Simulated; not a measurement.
MnFeAs: single run

Launch command:

```bash
dft run input.yaml --threads 1 --pin off --max-ram 2560MiB --backend cpu --events-out ev --progress --plain --runs-dir out
```

Input:

```yaml
crystal:
  lattice:
    - [6.288098, 0.0, 0.0]
    - [-3.144049, 5.445656, 0.0]
    - [0.0, 0.0, 3.558202]
  atoms:
    - { symbol: Fe, position: [0.2557, 0.0, 0.0] }
    - { symbol: Fe, position: [0.7443, 0.7443, 0.0] }
    - { symbol: Fe, position: [0.0, 0.2557, 0.0] }
    - { symbol: As, position: [0.3333, 0.6667, 0.0] }
    - { symbol: As, position: [0.6667, 0.3333, 0.0] }
    - { symbol: As, position: [0.0, 0.0, 0.5] }
    - { symbol: Mn, position: [0.59, 0.0, 0.5] }
    - { symbol: Mn, position: [0.41, 0.41, 0.5] }
    - { symbol: Mn, position: [0.0, 0.59, 0.5] }
  symmetry: { tolerance: 0.0003 }
kpoints:
  mp_grid: { grid: [4, 4, 5], shift: [0, 0, 0] }
magnetization:
  spin_polarized: false
scf:
  occupations: { method: cold, width: 0.1 }
hamiltonian:
  pseudopotentials: { kind: paw }
  xc: r2scan
basis:
  ecutwfc: 500
output:
  forces: true
  stress: true
  eigenvalues: true
```

Origin of the cell: a database entry, scaled a little.

Output (shortened):

```
Warning: the atoms were moved onto the symmetric positions of the space group found under crystal.symmetry.tolerance 3.0e-4 (fractional; no operation is sought that the atoms, as they stand i […]
Pseudopotentials: kind: paw
Pseudopotential: Fe, paw, valence charge 16, recommended cutoff 500 eV (meta_gga), Fe.paw
Pseudopotential: As, paw, valence charge 15, recommended cutoff 500 eV (meta_gga), As.paw
Pseudopotential: Mn, paw, valence charge 15, recommended cutoff 500 eV (meta_gga), Mn.paw
Functional definition: r2SCAN
  exchange = r2scan_x(k0 = k0, k1 = k1, a1 = a1)
  correlation = r2scan_c
Crystal: 9 atoms, lattice volume = 121.843 Å³
Basis set: ecut = 500 eV, 3109 PW (Γ), exchange–correlation on 192×192×108 points (64 copies of the dense FFT grid, shifted against one another)
Bands: 83, of which v1, the nominal top of the filled ones, is band 69 counted from 1 (68 counted from 0)
[… 12 lines left out …]
Initial density: superposition of atomic densities (neutral atoms: chi_scale 0, normalization atom), corrected by the library's trained network
Functional: x = r2scan, c = r2scan; τ floored in thin density (d = 2e-4 eV/Å³)
SCF iter   1: F=—  HF=-39758.004759 eV  Δρ=3.52e-2  dr2=1.24e0  dr2_τ=2.30e-1  defer=1
SCF iter   2: F=—  HF=-39759.241992 eV  S|Δr|=    0.00e0  Δρ=1.64e-1  dr2=3.96e1  dr2_τ=4.15e-1  defer=22  recentre
SCF iter   3: F=—  HF=-39758.360307 eV  S|Δr|=    0.00e0  Δρ=3.29e-2  dr2=1.17e0  dr2_τ=1.74e-2  defer=22
SCF iter   4: F=—  HF=-39758.335547 eV  S|Δr|=    0.00e0  Δρ=1.70e-2  dr2=9.48e-2  dr2_τ=7.37e-3  defer=22
SCF iter   5: F=—  HF=-39758.339000 eV  S|Δr|=    0.00e0  Δρ=1.00e-2  dr2=3.57e-2  dr2_τ=4.14e-3  defer=22
SCF iter   6: F=—  HF=-39758.345255 eV  S|Δr|=    0.00e0  Δρ=4.24e-3  dr2=1.25e-2  dr2_τ=4.14e-4  defer=22
SCF iter   7: F=—  HF=-39758.347752 eV  S|Δr|=    0.00e0  Δρ=2.80e-3  dr2=4.44e-3  dr2_τ=1.61e-4  defer=22
SCF iter   8: F=—  HF=-39758.348610 eV  S|Δr|=    0.00e0  Δρ=9.57e-4  dr2=1.03e-3  dr2_τ=2.30e-5  defer=22
SCF iter   9: F=—  HF=-39758.348744 eV  S|Δr|=    0.00e0  Δρ=4.11e-4  dr2=1.45e-4  dr2_τ=1.39e-6  defer=22
SCF iter  10: F=—  HF=-39758.348749 eV  S|Δr|=    0.00e0  Δρ=5.61e-4  dr2=4.47e-4  dr2_τ=5.02e-6  defer=22  recentre
SCF iter  11: F=—  HF=-39758.348736 eV  S|Δr|=    0.00e0  Δρ=2.15e-4  dr2=6.05e-5  dr2_τ=1.19e-6  defer=22
SCF iter  12: F=—  HF=-39758.348754 eV  S|Δr|=    0.00e0  Δρ=7.62e-5  dr2=4.79e-6  dr2_τ=2.17e-7  defer=22
SCF iter  13: F=—  HF=-39758.348755 eV  S|Δr|=    0.00e0  Δρ=3.75e-5  dr2=1.24e-6  dr2_τ=3.33e-8  defer=22
SCF iter  14: F=—  HF=-39758.348755 eV  S|Δr|=    0.00e0  Δρ=1.94e-5  dr2=5.19e-7  dr2_τ=5.72e-9  defer=22
SCF iter  15: F=-39758.348755 eV  HF=-39758.348755 eV  S|Δr|=    0.00e0  Δρ=8.07e-6  dr2=7.53e-8  dr2_τ=9.03e-10
SCF 1 converged in 15 iterations: F = -39758.348755 eV  dr2 = 7.53e-8
SCF converged after 15 iterations
Stability not checked: this state was not tested for a lower state beside it, because cold or Methfessel-Paxton smearing, or corrected tetrahedra, fill the levels in a way that the test cannot read (fill_not_monotonic; […]
Free energy (F): -39758.348755 eV
Harris-Foulkes:  -39758.348755 eV  (|F-HF|=4.63e-8)
Internal energy: -39758.362096 eV  (E = F + TS)
E sigma→0 (E₀):  -39758.353202 eV
Entropy (-TS):   0.013341 eV (1.482 meV/atom)
Fermi energy:    16.397650 eV
--- Per-component energies (eV) ---
  E_band       = -1955.717958
  E_kinetic    = 2289.457912
  E_local      = -16117.155286  (includes V_loc(G=0)·N_el)
  E_nonlocal   = -612.541141
  E_hartree    = 7451.677240
  E_xc         = -889.408294
  E_vxc        = -1239.841551  (∫ρ·V_xc dr)
  E_paw        = -13615.531684  (= ΣΔE_a)
  E_vpaw       = -1261.591202  (= ΣTr[D̂ρ^β])
  E_aug_tail   = 0.000715  (compensation charges beyond the density's cutoff)
  E_vtau       = 82.589508  (kinetic-family band-sum trace: ∫τ·v_τ [+ j·A + Jᵃ·Aᵃ] dr)
  E_ewald      = -18258.771781
  E_core_change = -6.089777  (= ΣΔE_core)
  E_smearing   = 0.013341  (= −TS)
  Σ components = -39758.348755   (vs F -39758.348755, Δ=0.00e0)
--- Forces (eV/Å), atoms counted from 1 ---
  atom   1  Fe     0.117660     0.000000    -0.000000
  atom   2  Fe    -0.058830    -0.101896     0.000000
  atom   3  Fe    -0.058830     0.101896     0.000000
  atom   4  As    -0.000000     0.000000     0.000000
  atom   5  As    -0.000000     0.000000     0.000000
  atom   6  As     0.000000     0.000000    -0.000000
  atom   7  Mn     0.456154     0.000000    -0.000000
  atom   8  Mn    -0.228077    -0.395041     0.000000
  atom   9  Mn    -0.228077     0.395041     0.000000
  max |Σ_I F_I| component: 4.34e-18 eV/Å
--- Stress (GPa, compression-positive) ---
      -29.956959       0.000000       0.000000
        0.000000     -29.956959       0.000000
        0.000000       0.000000     -10.683140
  P = ⅓ Tr σ = -23.5324 GPa (-235.324 kbar)
```

Caveats: no spin polarisation, so a magnetic state may lie lower; the k mesh is coarse if the cell is a metal.

Time: 35 s on 1 thread of Intel(R) Xeon(R) Platinum 8259CL CPU @ 2.50GHz (Skylake/Cascade Lake) (shared host), peak memory 0.71 GiB, from the program's own first density.
